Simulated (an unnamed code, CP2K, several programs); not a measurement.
Energy against volume for WO3 (started from an entry of an open crystallographic database), at fixed shape and fractional coordinates, computed by several methods (PBE and r2SCAN, where shown, with plane waves in the unnamed code); the cell shown is that of r2SCAN. With free coordinates or axes held, a curve is too stiff, and on another method's shape its minimum isn't the method's own volume. It is hexagonal, P6/mmm (No. 191); conventional cell a = 7.382 Å, c = 3.797 Å, 14.93 Å³ an atom. Around W lie 6 O at 1.90 Å; around O lie 2 W at 1.90 Å. (Simulation; spin polarisation is off.) Energies count from each curve's lowest point; fits are third-order Birch-Murnaghan.

```cif
data_structure
_symmetry_space_group_name_H-M 'P6/mmm'
_symmetry_Int_Tables_number 191
_cell_length_a 7.3819
_cell_length_b 7.3819
_cell_length_c 3.7969
_cell_angle_alpha 90.000
_cell_angle_beta 90.000
_cell_angle_gamma 120.000
_cell_volume 179.18
loop_
_atom_site_label
_atom_site_type_symbol
_atom_site_symmetry_multiplicity
_atom_site_Wyckoff_symbol
_atom_site_fract_x
_atom_site_fract_y
_atom_site_fract_z
_atom_site_occupancy
W1 W 3 f 0.50000 0.00000 0.00000 1
O1 O 3 g 0.50000 0.00000 0.50000 1
O2 O 6 l 0.21424 0.42849 0.00000 1
```

PBE/DZVP (CP2K), on the shape of the cell shown:
```csv
V (Å³/atom),E (meV/atom)
13.140,206.80
14.036,51.84
14.932,0.00
15.828,22.65
16.723,99.30
```
V₀ = 15.06 Å³ an atom and B₀ = 212 GPa.

light PBE (260 eV and a coarse mesh), on the shape of the cell shown:
```tsv
V (Å³/atom)	E (meV/atom)
13.737	125.47
14.334	30.20
14.932	6.85
15.529	0.00
16.126	25.77
16.723	81.61
```
The points scatter about the fit by more than 0.3 meV an atom, since at so low a cutoff the number of plane waves jumps with the volume, so no fit is quoted.

Q: PBE, on the shape of its own relaxed cell, gives
```tsv
V (Å³/atom)	E (meV/atom)
14.375	40.66
14.834	9.62
15.292	0.00
15.751	8.50
16.210	32.43
```
What equilibrium volume and bulk modulus follow?

A: V₀ = 15.29 Å³ an atom and B₀ = 211 GPa.

PBE/SZV (CP2K), on the shape of the cell shown:
```tsv
V (Å³/atom)	E (meV/atom)
13.140	401.40
14.036	161.34
14.932	38.29
15.828	0.00
16.723	23.53
```
This method gives a far smaller gap than DFT in a full basis, or none.
V₀ = 15.89 Å³ an atom and B₀ = 190 GPa.

r2SCAN, on the shape of its own relaxed cell:
```csv
V (Å³/atom),E (meV/atom)
14.036,43.41
14.484,10.24
14.932,0.00
15.380,9.24
15.828,35.01
```
V₀ = 14.93 Å³ an atom and B₀ = 232 GPa.

Spin-orbit coupling is left out, which matters wherever the heavy atoms make up the band edges.

Wall-clock times with 12 atoms in the input, where recorded: PBE single point in the unnamed code (11 runs), 1.8 to 11 s each; r2SCAN single point in the unnamed code (5 runs), 18 to 20 s each. They ran on 2 threads of Arm Neoverse V2. Each time covers all that its run computed. The hosts were shared with other jobs. The unnamed code was a development build.
